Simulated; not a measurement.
# KAg2PS4: a relaxation

Aim: relax the cell and atoms of KAg2PS4.

Computed with an electronic-structure code (DFT PBEsol, scalar-relativistic, plane waves, PAW, unless a step's input says otherwise).

### 1 The system as given

It takes space group I-42m (No. 121, tetragonal). Conventional cell: a = 6.647 Å, b = 6.647 Å, c = 8.169 Å, α = 90.00°, β = 90.00°, γ = 90.00°. K (site symmetry -42m) has 8 S at 3.21 to 3.40 Å as nearest neighbours. Ag (site symmetry -4) is surrounded by 4 S at 2.60 Å. Around P (site symmetry -42m) lie 4 S at 2.05 Å. S (site symmetry m) is surrounded by 1 P at 2.05 Å and 2 Ag at 2.60 Å.

Coordinates:

```xyz
8
Lattice="-3.3236 3.3236 4.0846 3.3236 -3.3236 4.0846 3.3236 3.3236 -4.0846" Properties=species:S:1:pos:R:3 pbc="T T T"
K     0.0000    0.0000    4.0846
Ag    0.0000    3.3236    2.0423
Ag    3.3236    0.0000    2.0423
P     0.0000    0.0000    0.0000
S     1.2052    1.2052    1.1421
S    -2.1184    2.1184    2.9426
S     2.1184    2.1184    5.2267
S     2.1184   -2.1184    2.9426
```

Source of the structure: the Crystallography Open Database.

### 2 A first look at the start

input.yaml

```yaml
crystal:
  lattice:
    - [-3.32355, 3.32355, 4.08465]
    - [3.32355, -3.32355, 4.08465]
    - [3.32355, 3.32355, -4.08465]
  atoms:
    - { symbol: K, position: [0.5, 0.5, 0.0] }
    - { symbol: Ag, position: [0.75, 0.25, 0.5] }
    - { symbol: Ag, position: [0.25, 0.75, 0.5] }
    - { symbol: P, position: [0.0, 0.0, 0.0] }
    - { symbol: S, position: [0.32111, 0.32111, 0.36262] }
    - { symbol: S, position: [0.67889, 0.04151, 0.0] }
    - { symbol: S, position: [0.95849, 0.95849, 0.63738] }
    - { symbol: S, position: [0.04151, 0.67889, 0.0] }
basis:
  ecutwfc: 420
kpoints:
  mp_grid: { grid: [4, 4, 4] }
hamiltonian:
  xc: pbesol
scf:
  occupations: { method: gaussian, width: 0.1 }
output:
  forces: true
  stress: true
  eigenvalues: true
```

Started as:

```console
$ dft run input.yaml --threads 4 --pin off --max-ram 9216MiB --backend cpu --events-out ev --progress --plain --runs-dir out
```

Standard output, shortened:

```text
[...]
SCF converged after 8 iterations
Free energy (F): -20843.992818 eV
[...]
E sigma→0 (E₀):  -20843.992818 eV
Fermi energy:    7.537355 eV
[...]
--- Forces (eV/Å), atoms counted from 1 ---
  atom   1  K      0.00000000     0.00000000     0.00000000
  atom   2  Ag    -0.00000000     0.00000000     0.00000000
  atom   3  Ag     0.00000000    -0.00000000     0.00000000
  atom   4  P      0.00000000     0.00000000     0.00000000
  atom   5  S      0.17637516     0.17637516     0.23773561
  atom   6  S      0.17637516    -0.17637516    -0.23773561
  atom   7  S     -0.17637516    -0.17637516     0.23773561
  atom   8  S     -0.17637516     0.17637516    -0.23773561
[...]
--- Stress (GPa, compression-positive) ---
       -1.724451       0.000000       0.000000
        0.000000      -1.724451      -0.000000
        0.000000      -0.000000      -0.302091
  P = ⅓ Tr σ = -1.2503 GPa (-12.503 kbar)
--- Band table (eV; the first three rows and the last of 13) ---
[...]
```

Run time: 2 s. Hardware: 4 threads of an x86-64 CPU, shared host; peak memory 0.6 GiB.

The probe gives pressure -1.3 GPa, largest force 0.34 eV/Å, gap on this mesh 0.99 eV. By this gap the next run takes a mesh of 6×6×6 and a smearing of 0.02 eV.

[end of part 1 of 3]
